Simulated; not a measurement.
# WO3: the cost of one run

Program: an electronic-structure code. These are calculated values, not measurements.

2 further runs of the same task are left out: 2 set aside as unsound or not needed.

**1. The structure to begin with**

It takes space group P4/nmm (No. 129, tetragonal). The conventional cell has a = 5.286 Å, b = 5.286 Å, c = 3.880 Å, α = 90.00°, β = 90.00°, γ = 90.00°. W (site symmetry 4mm) has 6 O at 1.76 to 2.13 Å as nearest neighbours. O (site symmetry 2/m) has 2 W at 1.88 Å as nearest neighbours. O (site symmetry 4mm) is surrounded by 2 W at 1.76 to 2.13 Å.

Structure file:

```
W O
1.0
     5.28624    0.00000    0.00000
     0.00000    5.28624    0.00000
     0.00000    0.00000    3.88012
W O
2 6
Direct
  0.50000 0.00000 0.93765
  0.00000 0.50000 0.06235
  0.25000 0.75000 0.00000
  0.75000 0.75000 0.00000
  0.75000 0.25000 0.00000
  0.25000 0.25000 0.00000
  0.50000 0.00000 0.48533
  0.00000 0.50000 0.51467
```


**2. Relaxing with PBEsol**

Contents of input.yaml:

```yaml
crystal:
  lattice:
    - [5.2862367152, 0.0, 0.0]
    - [0.0, 5.2862367152, 0.0]
    - [0.0, 0.0, 3.8801213125]
  atoms:
    - { symbol: W, position: [0.5, 0.0, 0.9376501648] }
    - { symbol: W, position: [0.0, 0.5, 0.0623498352] }
    - { symbol: O, position: [0.25, 0.75, 0.0] }
    - { symbol: O, position: [0.75, 0.75, 0.0] }
    - { symbol: O, position: [0.75, 0.25, 0.0] }
    - { symbol: O, position: [0.25, 0.25, 0.0] }
    - { symbol: O, position: [0.5, 0.0, 0.4853337661] }
    - { symbol: O, position: [0.0, 0.5, 0.5146662339] }
basis:
  ecutwfc: 420
kpoints:
  mp_grid: { grid: [8, 8, 10] }
hamiltonian:
  xc: pbesol
scf:
  occupations: { method: fixed }
output:
  forces: true
  stress: true
  eigenvalues: true
relax:
  adjacent_minimum: "off"
  f_tol: 0.001
  max_steps: 60
  cell: { stress_tol: 0.01 }
```

Run with:

```console
$ dft run input.yaml --threads 2 --pin off --max-ram 7168MiB --backend cpu --events-out ev --progress --plain --runs-dir out
```

What time and memory should one allow on 2 threads of Intel Xeon 6975P-C (Granite Rapids), shared host?

About 62 s, with a peak of 0.6 GiB.
